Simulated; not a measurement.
Polymorphs of HfB₂

All numbers below come from DFT PBE, scalar-relativistic, plane waves, PAW. Settings: cutoff 420 eV, Γ-centred meshes spaced at most about 0.3 Å⁻¹, and about 0.25 Å⁻¹ or finer for metals (2π included), Gaussian smearing. No spin polarisation.

Formation energies are uncorrected and refer to the elements' standard structures at the same level.

These are static total energies at zero pressure. The comparison covers the computed candidates alone. Spin–orbit coupling, which can matter for Hf, is left out.

Invented guesses and database cells were relaxed alike, and ends that match in structure were merged. ΔE counts from the first row. Coordination counts B atoms around Hf (those within 1.25 times the shortest such distance or 1.15 times the sum of covalent radii). The ends were matched against large subsets of the Crystallography Open Database and the Materials Project, so a missing match doesn't prove that a structure is unreported.

| # | reached from | type and space group | atoms | Å³/atom | coordination | ΔE (meV/atom) | gap on mesh (eV) | in databases |
| --- | --- | --- | --- | --- | --- | --- | --- | --- |
| 1 | a cell as deposited in COD | AlB2, P6/mmm (No. 191) | 3 | 10.0 | Hf 12 | 0 | 0.00 | COD |
| 2 | 3R molybdenite type (R3m) | R3m (No. 160) | 3 | 11.0 | Hf 10 | 516 | 0.00 | no match |
| 3 | cadmium chloride type (R-3m) | R-3m (No. 166) | 3 | 11.7 | Hf 8 | 843 | 0.00 | no match |
| 4 | B2Ru type (Pmmn) | Pmmn (No. 59) | 6 | 11.7 | Hf 8 | 864 | 0.00 | no match |
| 5 | random cell with space group Pnn2 | I4/mmm (No. 139) | 3 | 12.3 | Hf 8 | 969 | 0.00 | no match |
| 6 | CaCl2 type (Pnnm), changed on relaxing | Immm (No. 71) | 3 | 13.3 | Hf 8 | 1229 | 0.00 | no match |
| 7 | rutile type (P4_2/mnm) | P4_2/mnm (No. 136) | 6 | 14.3 | Hf 6 | 1468 | 0.00 | no match |
| 8 | ZnCl2 type (P4_2/nmc), changed on relaxing | I4/mmm (No. 139) | 3 | 11.7 | Hf 8 | 1526 | 0.00 | no match |
| 9 | YH2 type (Fm-3m) | fluorite, Fm-3m (No. 225) | 3 | 13.4 | Hf 8 | 1748 | 0.00 | no match |
| 10 | random cell | beta-cristobalite, Fd-3m (No. 227) | 6 | 49.9 | Hf 4 | 3746 | 0.00 | no match |

The lowest: Space group P6/mmm (No. 191), hexagonal, a = 3.145 Å, c = 3.487 Å. Hf has 12 B at 2.52 Å and 6 Hf at 3.15 Å; B has 3 B at 1.82 Å and 6 Hf at 2.52 Å. Its energy over the elements is −1.01 eV/atom. It is a structure that the Crystallography Open Database (COD) lists.

```cif
data_structure
_symmetry_space_group_name_H-M 'P 1'
_symmetry_Int_Tables_number 1
_cell_length_a 3.1451
_cell_length_b 3.1451
_cell_length_c 3.4873
_cell_angle_alpha 90.000
_cell_angle_beta 90.000
_cell_angle_gamma 120.000
_cell_volume 29.87
loop_
_atom_site_label
_atom_site_type_symbol
_atom_site_fract_x
_atom_site_fract_y
_atom_site_fract_z
_atom_site_occupancy
Hf1 Hf 0.00000 0.00000 0.00000 1
B1 B 0.33333 0.66667 0.50000 1
B2 B 0.66667 0.33333 0.50000 1
```

The second: Space group R3m (No. 160), trigonal, a = 3.130 Å, c = 11.617 Å. Around Hf lie 4 B at 2.29–2.40 Å, 6 B at 2.58–2.72 Å and 6 Hf at 3.13 Å; B on its first site is surrounded by 3 B at 1.83 Å and 4 Hf at 2.29–2.40 Å; B on its second site has 3 B at 1.83 Å and 6 Hf at 2.58–2.72 Å. Counting B atoms around Hf, the first has Hf 12 and the second has Hf 10. The first and the second both hold B–B nets. Cells relaxed within their symmetry can be saddle points.

```yaml
crystal:
  lattice:
    - [1.56507, 0.90359, 3.87233]
    - [-1.56507, 0.90359, 3.87233]
    - [0.00000, -1.80719, 3.87233]
  atoms:
    - { symbol: Hf, position: [0.98729, 0.98729, 0.98729] }
    - { symbol: B, position: [0.18406, 0.18406, 0.18406] }
    - { symbol: B, position: [0.49535, 0.49535, 0.49535] }
```

Some structure types and database cells were kept out of the candidates from the start, so a known form may be missing.
